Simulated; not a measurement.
Runs of the program on YN. It takes space group Fm-3m (No. 225, cubic). The conventional cell has a = 4.877 Å, b = 4.877 Å, c = 4.877 Å, α = 90.00°, β = 90.00°, γ = 90.00°. Y (site symmetry m-3m) is surrounded by 6 N at 2.44 Å. Around N (site symmetry m-3m) lie 6 Y at 2.44 Å.

```tsv
task	level	potentials or basis	k mesh	cutoff (eV)	phonons	basis error allowed	gap on the mesh (eV)	pressure (GPa)	V0 of scaled cells (Å³/atom)	B0 (GPa)
band structure	PBEsol	all-electron LAPW, scalar-relativistic	9 × 9 × 9	246	-	0.001 eV/atom	0.16	-2.1	-	-
equation of state	LDA	all-electron LAPW, scalar-relativistic	9 × 9 × 9	-	-	0.001 eV/atom	-	-	14.00	182
band structure	r2SCAN	all-electron LAPW, scalar-relativistic	9 × 9 × 9	246	-	0.001 eV/atom	0.62	2.0	-	-
equation of state	PBEsol	all-electron LAPW, scalar-relativistic	9 × 9 × 9	-	-	0.001 eV/atom	-	-	14.32	171
single point	PBE0	all-electron PAW datasets made for the crystal	6 × 6 × 6	310	-	-	1.73	0.7	-	-
single point	HSE06	all-electron PAW datasets made for the crystal	6 × 6 × 6	310	-	-	1.07	0.6	-	-
band structure	LDA	all-electron LAPW, scalar-relativistic	9 × 9 × 9	245	-	0.001 eV/atom	(b)	(c)	-	-
phonons	PBEsol	all-electron PAW datasets made for the crystal	9 × 9 × 9	310	method dfpt	-	0.16	-	-	-
equation of state	r2SCAN	all-electron LAPW, scalar-relativistic	9 × 9 × 9	-	-	0.001 eV/atom	-	-	(a)	169
```

Alike in all rows: no spin polarisation; cell as given; smearing fermi-dirac 0.05 eV.

**Question.** Fill in the values left out.

**Answer.** (a) 14.67; (b) 0.15; (c) -5.9.

Caveats: the program warned that the printed levels may be off, so bands, gaps and densities of states are rough (some runs); an odd mesh through Γ misses points on the zone boundary, where band edges often lie (some runs).

A k mesh can miss the band edges, and the runs leave out spin-orbit coupling on Y.

The runs don't all hold the same shells in valence.

Runs at the PBE level aren't shown here.

Cost: 9 timed runs behind this needed 11 s to 1.9 min of wall time each (median 52 s), on one thread of various AMD EPYC and Arm Neoverse processors. For example: PBEsol band structure (2 atoms), 11 s; r2SCAN band structure (2 atoms), 13 s; PBEsol phonon run, 28 s; PBEsol equation of state (2 atoms), 54 s; r2SCAN equation of state (2 atoms), 66 s; PBE0 single point (2 atoms), 1.9 min. This isn't a like-for-like benchmark. The hosts were shared, so the times are rough. The program was a development build.
